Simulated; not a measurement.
A trial cell of Sn₃P₄ went into the relaxation workflow.

The start is a Materials Project cell of Sn₃P₄, C2 (No. 5).

Space group C2 (No. 5). a = 7.036 Å, b = 5.117 Å, c = 10.880 Å, α = 90.00°, β = 104.73°, γ = 90.00°
```tsv
atom	site	symmetry	x	y	z
Sn	2a	2	0.0000	0.9517	0.0000
Sn	4c	1	0.7060	0.4932	0.6281
P	4c	1	0.7800	0.7425	0.1456
P	4c	1	0.3982	0.9962	0.3109
```

Computed with DFT PBE, scalar-relativistic, plane waves, PAW.

Input of the final relaxation:

```yaml
crystal:
  lattice:
    - [3.51823807, -2.55825496, 0.0]
    - [3.51823807, 2.55825496, 0.0]
    - [-2.76599097, 0.0, 10.52248669]
  atoms:
    - { symbol: Sn, position: [0.048302, 0.951698, 0.0] }
    - { symbol: Sn, position: [0.212749, 0.199173, 0.62805301] }
    - { symbol: Sn, position: [0.800827, 0.787251, 0.37194699] }
    - { symbol: P, position: [0.037508, 0.52245301, 0.14556301] }
    - { symbol: P, position: [0.401952, 0.39438501, 0.310902] }
    - { symbol: P, position: [0.60561499, 0.598048, 0.689098] }
    - { symbol: P, position: [0.47754699, 0.962492, 0.85443699] }
basis:
  ecutwfc: 420
kpoints:
  mp_grid: { grid: [10, 10, 4] }
hamiltonian:
  xc: pbe
scf:
  occupations: { method: gaussian, width: 0.1 }
output:
  forces: true
  stress: true
  eigenvalues: true
  write_density: true
  write_potential: true
  elf: true
  volumetric_format: npy
relax:
  adjacent_minimum: "off"
  f_tol: 0.01
  max_steps: 80
  cell: { stress_tol: 0.05 }
```

```bash
dft run input.yaml --threads 1 --pin off --max-ram 2560MiB --backend cpu --events-out ev --progress --plain --runs-dir out
```

Last lines of the log:

```
--- Stress (GPa, compression-positive) ---
       -0.143757       0.000000       0.046643
        0.000000       0.205642       0.000000
        0.046643       0.000000      -0.055416
  P = ⅓ Tr σ = 0.0022 GPa (0.022 kbar)
--- Band table (eV; the first three rows and the last of 117) ---
  k-point 0: bands = ["-13.0436", "-13.0394", "-13.0244", "-13.0216", "-13.0115", "-13.0095", "-13.0032", "-12.9961", "-12.9925", "-12.9920", "-12.9865", "-12.9834", "-12.9818", "-12.9740", "-12.9658", "-4.8457", "-3.9901", "-2.2495", "0.4513", "1.7506", "2.4037", "3.6252", "4.8153", "5.0164", "5.19
  k-point 1: bands = ["-13.0436", "-13.0399", "-13.0231", "-13.0223", "-13.0133", "-13.0081", "-13.0018", "-12.9969", "-12.9944", "-12.9909", "-12.9858", "-12.9833", "-12.9814", "-12.9741", "-12.9666", "-4.7654", "-4.1833", "-1.8955", "-0.1694", "2.2257", "2.5460", "3.5657", "4.6235", "4.8224", "5.2
  k-point 2: bands = ["-13.0436", "-13.0404", "-13.0232", "-13.0212", "-13.0148", "-13.0075", "-13.0005", "-12.9967", "-12.9964", "-12.9902", "-12.9852", "-12.9837", "-12.9808", "-12.9740", "-12.9675", "-4.5911", "-4.4491", "-1.1710", "-1.0375", "2.3460", "3.1787", "3.2608", "4.4717", "4.6182", "5.2
  k-point 116: bands = ["-13.0416", "-13.0376", "-13.0262", "-13.0258", "-13.0181", "-13.0157", "-13.0061", "-12.9995", "-12.9949", "-12.9906", "-12.9820", "-12.9804", "-12.9724", "-12.9569", "-12.9542", "-3.3681", "-3.3443", "-0.5255", "-0.4134", "0.8371", "1.3825", "1.9948", "2.8610", "3.5904", "3
End of that report.
Error: SIGTERM received: cancelled by the caller after 17 completed ionic steps
```

**Question.** Why is there no result?

**Answer.** The run was cut off at its time limit. It had made 17 ionic steps, with the energy down by 0.065 eV/atom and the largest force component at 0.061 eV/Å. The volume went from 27.1 to 23.5 Å³/atom. No property of the compound can be read from it.

It took 29 min on 1 thread of Arm Neoverse V2, on a shared host, peak memory 0.82 GiB.
